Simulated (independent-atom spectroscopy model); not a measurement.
Calculated thin-foil intensities (RBEB ionisation, xraylib yields and rates) for an ideal detector. Only a fixed set of main lines is modelled (Kα, Kβ; from Sc Lℓ, Lη, Lα, Lβ1-4,6,15, Lγ1-3; from Gd Mα and Mβ, which are rough), and Siegbahn partners within 80 eV are merged at their weighted mean. Lines under 0.5 % are left out. Conditions: 200 keV beam, spectrum up to 10 keV.

**Question.** Every element of the compound shows at least one peak. Which elements are present, and in what ratio?

| energy (keV) | relative intensity |
| --- | --- |
| 0.743 | 6.9 |
| 0.760 | 1.8 |
| 0.851 | 93.4 |
| 0.868 | 25.7 |
| 0.940 | 5.0 |
| 1.185 | 56.2 |
| 1.217 | 22.4 |
| 2.905 | 2.0 |
| 3.112 | 0.59 |
| 3.286 | 52.2 |
| 3.487 | 20.4 |
| 3.559 | 5.3 |
| 3.714 | 5.7 |
| 3.922 | 2.3 |
| 4.160 | 1.0 |
| 5.362 | 4.0 |
| 6.050 | 1.2 |
| 6.054 | 97.2 |
| 6.687 | 8.4 |
| 6.713 | 43.6 |
| 6.832 | 12.0 |
| 6.867 | 0.94 |
| 7.102 | 16.5 |
| 7.472 | 100.0 |
| 7.790 | 7.6 |
| 8.098 | 5.0 |
| 8.265 | 13.6 |

In this model the signal per atom, relative to the largest, is 0.958 for the peak at 7.472, 0.931 for the peak at 6.054, 1.00 for the peak at 3.286.

**Answer.** Gd₂InNi₂. Assignments: 0.743 Ni Lℓ, 0.760 Ni Lη, 0.851 Ni Lα1,2, 0.868 Ni Lβ1, 0.940 Ni Lβ3,4, 1.185 Gd Mα1,2, 1.217 Gd Mβ, 2.905 In Lℓ, 3.112 In Lη, 3.286 In Lα1,2, 3.487 In Lβ1, 3.559 In Lβ3,4, 3.714 In Lβ2,15, 3.922 In Lγ1, 4.160 In Lγ2,3, 5.362 Gd Lℓ, 6.050 Gd Lη, 6.054 Gd Lα1,2, 6.687 Gd Lβ4, 6.713 Gd Lβ1, 6.832 Gd Lβ3, 6.867 Gd Lβ6, 7.102 Gd Lβ2,15, 7.472 Ni Kα1,2, 7.790 Gd Lγ1, 8.098 Gd Lγ2,3, 8.265 Ni Kβ1,3. Intensity over signal per atom gives Ni 100.0/0.958 ≈ 100, Gd 97.2/0.931 ≈ 100, In 52.2/1.00 ≈ 52, in the ratio 2 : 2 : 1.
